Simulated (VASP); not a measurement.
Input of a VASP 6.6.1 run:

Contents of INCAR:

```
SYSTEM = GaAs
PREC = Accurate
ENCUT = 580
EDIFF = 1E-7
ISMEAR = 0
SIGMA = 0.1
LREAL = .FALSE.
LASPH = .TRUE.
NELM = 100
ALGO = Normal
ISIF = 3
LWAVE = .FALSE.
LCHARG = .FALSE.
GGA = PS
IBRION = 2
NSW = 90
EDIFFG = -0.005
```

File KPOINTS:

```
regular mesh
0
G
  12 12 6
  0 0 0
```

POSCAR

```
GaAs
1.0
    3.9935904400      0.0000000000      0.0000000000
   -1.9967952200      3.4585507800      0.0000000000
    0.0000000000      0.0000000000      6.5861091900
Ga As
2 2
Direct
    0.3333333300      0.6666666700      0.9999841000
    0.6666666700      0.3333333300      0.4999841000
    0.3333333300      0.6666666700      0.3740159000
    0.6666666700      0.3333333300      0.8740159000
```

Potentials or basis: VASP PAW PBE potentials, release 64 (Ga, As).

Command:

```console
$ cat potpaw_PBE.64/Ga/POTCAR potpaw_PBE.64/As/POTCAR > POTCAR
$ mpirun -np 1 vasp_std > vasp.out
```

Question: Predict the band gap on the k mesh.

Answer: 0.41 eV, direct.

Question: Predict the space group after relaxing (to 0.05 Å).

Answer: P6_3mc (No. 186).

Final structure:
```xyz
4
Lattice="4.0050 0.0000 0.0000 -2.0025 3.4685 0.0000 0.0000 0.0000 6.6022" Properties=species:S:1:pos:R:3 pbc="T T T"
Ga    0.0000    2.3123    0.0002
Ga    2.0025    1.1561    3.3013
As    0.0000    2.3123    2.4690
As    2.0025    1.1561    5.7701
```

 A k mesh can miss the band edges.

The PBEsol cell relaxation behind this (4 atoms in its input) took 75 s on one MPI rank of Intel Xeon 6975P-C (Granite Rapids). The host was shared, so the time is rough.
